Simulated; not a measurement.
A plane-wave DFT run (scalar-relativistic PAW potentials unless the input names others): input and command.

```yaml
crystal:
  lattice:
    - [2.6111696024, 1.5075594729, 4.597784958]
    - [-2.6111696024, 1.5075594729, 4.597784958]
    - [0.0, -3.0151189457, 4.597784958]
  atoms:
    - { symbol: Li, position: [0.25, 0.25, 0.25] }
    - { symbol: Li, position: [0.75, 0.75, 0.75] }
    - { symbol: Nb, position: [0.0, 0.0, 0.0] }
    - { symbol: Nb, position: [0.5, 0.5, 0.5] }
    - { symbol: O, position: [0.1303003399, 0.3696996601, 0.75] }
    - { symbol: O, position: [0.75, 0.1303003399, 0.3696996601] }
    - { symbol: O, position: [0.3696996601, 0.75, 0.1303003399] }
    - { symbol: O, position: [0.25, 0.8696996601, 0.6303003399] }
    - { symbol: O, position: [0.8696996601, 0.6303003399, 0.25] }
    - { symbol: O, position: [0.6303003399, 0.25, 0.8696996601] }
basis:
  ecutwfc: 420
kpoints:
  mp_grid: { grid: [6, 6, 6] }
hamiltonian:
  xc: pbe
scf:
  occupations: { method: gaussian, width: 0.02 }
  max_iter: 100
output:
  forces: true
  eigenvalues: true
  stress: true
total_charge: -6
```

```bash
dft run input.yaml --threads 2 --pin off --max-ram 5120MiB --backend cpu --events-out ev --progress --plain --runs-dir out
```

Abridged log:
```
Basis set: ecut = 420 eV, 2133 PW (Γ), exchange–correlation on 80×80×80 points (8 copies of the dense FFT grid, shifted against one another)
Bands: 47, of which v1, the nominal top of the filled ones, is band 37 counted from 1 (36 counted from 0)
Symmetry: 12 space group operations
k-points: 32 of 216
SCF iter   1: F=—  HF=-12867.220777 eV  |F-HF|=—  |Δ(HF+E_count)|=         —  Δρ=2.03e-1  dr2=3.58e1  ethr=1.77e-3  ⟨swp⟩=6.2  Hψ=5906  notcnv=0  defer=1
SCF iter   2: F=—  HF=-12857.951076 eV  |F-HF|=—  |Δ(HF+E_count)|=    9.27e0  Δρ=6.77e-2  dr2=3.02e0  ethr=1.77e-3  ⟨swp⟩=3.7  Hψ=4053  notcnv=0  defer=124
SCF iter   3: F=—  HF=-12857.448637 eV  |F-HF|=—  |Δ(HF+E_count)|=   5.02e-1  Δρ=2.77e-2  dr2=5.28e-1  ethr=1.77e-3  ⟨swp⟩=2.9  Hψ=3217  notcnv=0  defer=120
SCF iter   4: F=—  HF=-12857.436839 eV  |F-HF|=—  |Δ(HF+E_count)|=   1.18e-2  Δρ=1.04e-2  dr2=1.95e-1  ethr=7.14e-4  ⟨swp⟩=2.6  Hψ=2106  notcnv=0  defer=120
SCF iter   5: F=—  HF=-12857.410233 eV  |F-HF|=—  |Δ(HF+E_count)|=   2.66e-2  Δρ=2.62e-3  dr2=1.56e-2  ethr=2.64e-4  ⟨swp⟩=2.5  Hψ=2249  notcnv=0  defer=120
SCF iter   6: F=—  HF=-12857.406367 eV  |F-HF|=—  |Δ(HF+E_count)|=   3.87e-3  Δρ=5.93e-4  dr2=4.04e-4  ethr=2.10e-5  ⟨swp⟩=2.3  Hψ=2435  notcnv=0  defer=120
SCF iter   7: F=—  HF=-12857.406450 eV  |F-HF|=—  |Δ(HF+E_count)|=   8.32e-5  Δρ=1.30e-4  dr2=2.07e-5  ethr=5.45e-7  ⟨swp⟩=2.4  Hψ=2460  notcnv=0  defer=120
SCF iter   8: F=—  HF=-12857.406452 eV  |F-HF|=—  |Δ(HF+E_count)|=   2.35e-6  Δρ=2.89e-5  dr2=9.35e-7  ethr=2.79e-8  ⟨swp⟩=2.0  Hψ=2622  notcnv=0  defer=120
SCF iter   9: F=-12857.406452 eV  HF=-12857.406452 eV  |F-HF|=1.17e-8  |Δ(HF+E_count)|=   2.46e-7  Δρ=6.01e-6  dr2=2.39e-8  ethr=1.35e-10  ⟨swp⟩=11.1  Hψ=6809  notcnv=0
SCF 1 converged in 9 iterations: F = -12857.406452 eV  dr2 = 2.39e-8
SCF converged after 9 iterations
Free energy (F): -12857.406452 eV
Harris-Foulkes:  -12857.406452 eV  (|F-HF|=1.17e-8)
Internal energy: -12857.403978 eV  (E = F + TS)
E sigma→0 (E₀):  -12857.405215 eV
Entropy (-TS):   -0.002474 eV (-0.247 meV/atom)
Fermi energy:    13.349292 eV
--- Forces (eV/Å), atoms counted from 1 ---
  atom   1  Li     0.00000000     0.00000000     0.00000000
  atom   2  Li     0.00000000     0.00000000     0.00000000
  atom   3  Nb     0.00000000     0.00000000     0.00000000
  atom   4  Nb     0.00000000     0.00000000     0.00000000
  atom   5  O     -2.45619211     0.00000000     0.00000000
  atom   6  O      1.22809605    -2.12712476     0.00000000
  atom   7  O      1.22809605     2.12712476     0.00000000
  atom   8  O     -1.22809605     2.12712476     0.00000000
  atom   9  O      2.45619211     0.00000000     0.00000000
  atom  10  O     -1.22809605    -2.12712476     0.00000000
--- Stress (GPa, compression-positive) ---
       -4.942379       0.000000       0.000000
        0.000000      -4.942379       0.000000
        0.000000       0.000000      -1.257613
  P = ⅓ Tr σ = -3.7141 GPa (-37.141 kbar)
```

Question: Find the fault.

Answer: The fault is a net charge on a solid that should be neutral, 6 electrons a cell too many, offset by a uniform background, so that energy and pressure hang on that convention (total_charge: not typed → -6, the first being the value of the sound run). Setting it back cures it. The run converged all the same, with a total energy on another zero, pressure -3.71 GPa (with the neutralising background of the charged cell), largest force 2.456 eV/Å, no gap on the mesh, so convergence alone doesn't show that an input is right. A reference run from the same start on usual settings converged with pressure 0.05 GPa, largest force 0.000 eV/Å, gap on the mesh 2.51 eV.

Time: 10 s on 2 threads of Arm Neoverse N1 (shared host), peak memory 0.46 GiB.